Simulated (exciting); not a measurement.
# HgS: density of states with PBEsol+TS

Crystal: HgS.

```
CELL_PARAMETERS angstrom
0.00000 2.92585 2.92585
2.92585 0.00000 2.92585
2.92585 2.92585 0.00000
ATOMIC_POSITIONS crystal
Hg 0.00000 0.00000 0.00000
S 0.75000 0.75000 0.75000
```

Measurements of this composition are mostly on another form, of space group No. 152.

| Item | Value |
| --- | --- |
| Program | exciting sodium |
| Task | density of states |
| Functional | PBEsol |
| Dispersion | TS |
| Potentials or basis | all-electron LAPW+lo, shipped species files, valence relativity iora* |
| rgkmax | 6.5 |
| k mesh | 6 × 6 × 6 |
| Occupations | fermi-dirac, width 0.01 eV |
| Spin | spin-orbit coupling, no magnetisation |
| outputlevel | normal |
| DOS window about the Fermi level (Ha) | [-0.4, 0.4] Ha |
| gmaxvr (cutoff of density and potential) | 14 1/bohr |
| lmaxapw (and lmaxmat) | 10 |
| lmaxvr | 8 |
| nempty | 20 |
| Valence relativity | iora* |
| epsengy | 1e-05 Ha |
| epspot | 1e-05 Ha |
| maxscl | 60 |
| Muffin-tin radii | Hg 2.3, S 1.9 bohr |

The band gap on the k mesh is 0.12 eV, direct, the all electrons inside the program's atomic spheres are Hg 77.62; S 13.50 (radii Hg 2.3, S 1.9 bohr) and the dispersion energy per atom is -0.270 eV.

Levels at points of the mesh, in eV from the valence-band top:
| k point | band 21 | band 22 | band 23 | band 24 | band 25 | band 26 | band 27 | band 28 |
| --- | --- | --- | --- | --- | --- | --- | --- | --- |
| (0.00, 0.00, 0.00) | 0.00 | 0.00 | 0.00 | 0.00 | 0.12 | 0.12 | 5.17 | 5.17 |
| (0.50, 0.00, 0.00) | -0.97 | -0.97 | -0.92 | -0.92 | 1.52 | 1.52 | 6.38 | 6.38 |
| (0.50, 0.50, 0.00) | -2.37 | -2.37 | -2.27 | -2.27 | 3.18 | 3.18 | 3.34 | 3.34 |

States per cell in windows of 1 eV (zero at the valence-band top; states under -8 eV left out):
| from (eV) | total | Hg1 d | S2 p | Hg1 s | Hg1 p | S2 d | S2 s |
| --- | --- | --- | --- | --- | --- | --- | --- |
| -8.0 | 3.87 | 3.16 | 0.11 | 0.02 | 0.00 | 0.01 | 0.02 |
| -7.0 | 2.96 | 2.02 | 0.22 | 0.06 | 0.01 | 0.01 | 0.01 |
| -6.0 | 3.43 | 2.36 | 0.19 | 0.14 | 0.01 | 0.01 | 0.02 |
| -5.0 | 1.19 | 0.53 | 0.12 | 0.13 | 0.01 | 0.00 | 0.04 |
| -4.0 | 0.41 | 0.13 | 0.06 | 0.05 | 0.01 | 0.00 | 0.02 |
| -3.0 | 1.40 | 0.20 | 0.42 | 0.04 | 0.07 | 0.00 | 0.02 |
| -2.0 | 1.90 | 0.29 | 0.68 | 0.02 | 0.09 | 0.00 | 0.01 |
| -1.0 | 0.85 | 0.15 | 0.35 | 0.00 | 0.03 | 0.00 | 0.00 |
| 0.0 | 0.05 | 0.01 | 0.02 | 0.00 | 0.00 | 0.00 | 0.00 |
| 1.0 | 0.34 | 0.01 | 0.07 | 0.06 | 0.01 | 0.00 | 0.03 |
| 2.0 | 0.84 | 0.01 | 0.20 | 0.17 | 0.02 | 0.01 | 0.05 |
| 3.0 | 0.94 | 0.03 | 0.21 | 0.18 | 0.02 | 0.03 | 0.02 |
| 4.0 | 0.73 | 0.03 | 0.06 | 0.02 | 0.06 | 0.03 | 0.02 |
| 5.0 | 1.05 | 0.05 | 0.12 | 0.02 | 0.09 | 0.05 | 0.01 |
| 6.0 | 1.65 | 0.04 | 0.16 | 0.01 | 0.19 | 0.10 | 0.02 |
| 7.0 | 1.61 | 0.05 | 0.15 | 0.01 | 0.17 | 0.12 | 0.01 |

Wall time 2.6 min on 1 thread of Arm Neoverse V2, with other jobs on the host, peak memory 0.19 GiB.

Caveat: total energies with spin-orbit coupling aren't reliable in this program, so none is listed and the log's shouldn't be used; the dispersion energy is computed afterwards and isn't part of the total energy; the tetrahedron DOS on this energy grid can lose part of the weight of narrow d or f bands.
